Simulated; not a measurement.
**ZnS with nitrogen replacing S: Gradients around a point defect**

Defect: nitrogen replacing S, cell charge -1, 54 atoms; a supercell of ZnS (zinc blende type, F-43m) built from an entry of the Crystallography Open Database (COD), with the ions relaxed around the defect (PBE).

Space group F-43m (No. 216); a = 16.2435 Å.

```csv
site,Wyckoff,site symmetry,x,y,z
Zn1,16e,.3m,0.4298,0.0702,0.4298
Zn3,24g,2.mm,0.7500,0.0821,0.7500
Zn5,48h,..m,0.7483,0.9163,0.5837
Zn14,4d,-43m,0.7500,0.7500,0.7500
Zn18,16e,.3m,0.0833,0.5833,0.9167
N,4a,-43m,0.5000,0.0000,0.5000
S29,48h,..m,0.6645,0.0013,0.6645
S32,16e,.3m,0.8334,0.8334,0.6666
S36,16e,.3m,0.1667,0.6667,0.8333
S42,24f,2.mm,0.0000,0.6671,0.0000
```

One atom of each set is listed; the run and its k-mesh use a cell of 54 atoms with edges of 11.49, 11.49, 11.49 Å.

Level of theory: DFT, PBE, plane waves and PAW (field gradients read without the response of the frozen cores, which leaves them typically 4 to 6 % off), scalar-relativistic, 420 eV cutoff, Γ-centred 3×3×3 k-points, Fermi–Dirac smearing 0.01 eV, cell charge -1.

V_zz is the principal component of the electric field gradient with the largest magnitude, η = (V_xx − V_yy)/V_zz and C_Q = eQV_zz/h.

Moments used: Q(14N) = 20.44 mb; Q(67Zn) = 122.0 mb; Q(33S) = -69.40 mb.

Problem. List the sites by distance from the defect with their parameters.

Solution. The run is not spin-polarised.

```csv
site,atoms alike,distance (Å),to the next image (Å),V_zz (10²¹ V/m²),η,C_Q (MHz)
N,1,0.00,11.49,0.00,–,0
Zn1,4,1.97,9.94,-7.45,0.00,-22.0
S29,12,3.78,7.71,-1.56,0.64,2.62
Zn5,12,4.47,8.02,0.73,0.42,2.15
S42,6,5.41,8.56,-0.22,0.50,0.374
Zn3,6,5.90,5.90,0.32,0.95,0.940
S36,4,6.63,6.63,-0.044,0.00,0.074
S32,4,6.63,6.63,-0.024,0.00,0.040
Zn14,1,7.03,7.03,0.00,–,0
Zn18,4,7.03,7.03,0.037,0.00,0.108
```

In the pure host every site is cubic and has no gradient, so all of these come from the defect and its images; values under about 0.05 can also be noise of the relaxation.

Away from the defect V_zz changes steadily on S from -1.56 at 3.78 Å to -0.024 at 6.63 Å.

The impurity has 4 Zn at 1.97 Å.

The defect repeats with the cell of 54 atoms, so it feels its images. Zn3, S36, S32, Zn14 and Zn18 lie about as near to a second image as to the first, so V_zz and η there (zeros too) aren't those beside a lone defect. The relaxation keeps the site symmetry -43m of the start, so the impurity can't leave its site; a start off the site could end lower. A uniform background compensates the cell's charge. Where η is near 1 the sign of V_zz means little.

Cost: the run behind this (54 atoms in its input) took 2.7 min on 4 threads of Intel Xeon Platinum 8488C (Sapphire Rapids), with a peak memory of 6.3 GiB. Launch command: `dft run input.yaml --threads 4 --pin off --max-ram 8192MiB --backend cpu --events-out ev --progress --plain --runs-dir out`. The machine was shared, so the time is rough. The program was a development build.
